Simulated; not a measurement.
CrN: the effect of functional

The system is CrN.

```xyz
2
Lattice="0.0000 2.1550 2.1550 2.1550 0.0000 2.1550 2.1550 2.1550 0.0000" Properties=species:S:1:pos:R:3 pbc="T T T"
Cr    3.2324    3.2324    3.2324
N     0.0000    0.0000    0.0000
```

The cell comes from a database or a generator and needn't be the stable form of this composition.

The cell isn't the ideal one: volume scaled by 0.94.

Alike in all runs:

| Quantity | Value |
| --- | --- |
| Program | unnamed code |
| Task | single point |
| Potentials or basis | built-in PAW |
| k mesh | 10 × 10 × 10 |
| Occupations | fermi-dirac, width 0.05 eV |
| Spin | collinear spin, ferromagnetic start |
| Starting moments | [3.0, 0.0] μB |

Task: One run gave: pressure 2.8 GPa; moment 1.63 μB. Which functional did it use?
A. LDA
B. PBEsol
C. r2SCAN

Result: B.

| functional | cutoff | pressure (GPa) | moment (μB) |
| --- | --- | --- | --- |
| LDA | 420 eV (not typed: the program's choice for these potentials) | -8.0 | 1.26 |
| PBEsol | 420 eV (not typed: the program's choice for these potentials) | 2.8 | 1.63 |
| r2SCAN | 500 eV (not typed: the program's choice for these potentials) | 14.0 | 2.05 |

Caveats: a cell with one magnetic atom can't hold antiferromagnetic order, which such compounds often take; the PAW data sets come from PBE, with cores solved anew for the run's functional, which leaves a small shift of forces and pressure; the magnetic or orbital state may not be the lowest (some runs).

Wall times with 2 atoms in the input: PBEsol single point, 5.5 s; LDA single point, 6.4 s; r2SCAN single point, 8.3 s. They ran on one thread of Intel Xeon at 2.3 GHz. Launch command: `dft run input.yaml --threads 1 --pin off --max-ram 3584MiB --backend cpu --events-out ev --progress --plain --runs-dir out`. This isn't a like-for-like benchmark. The hosts were shared with other jobs. The program was a development build.
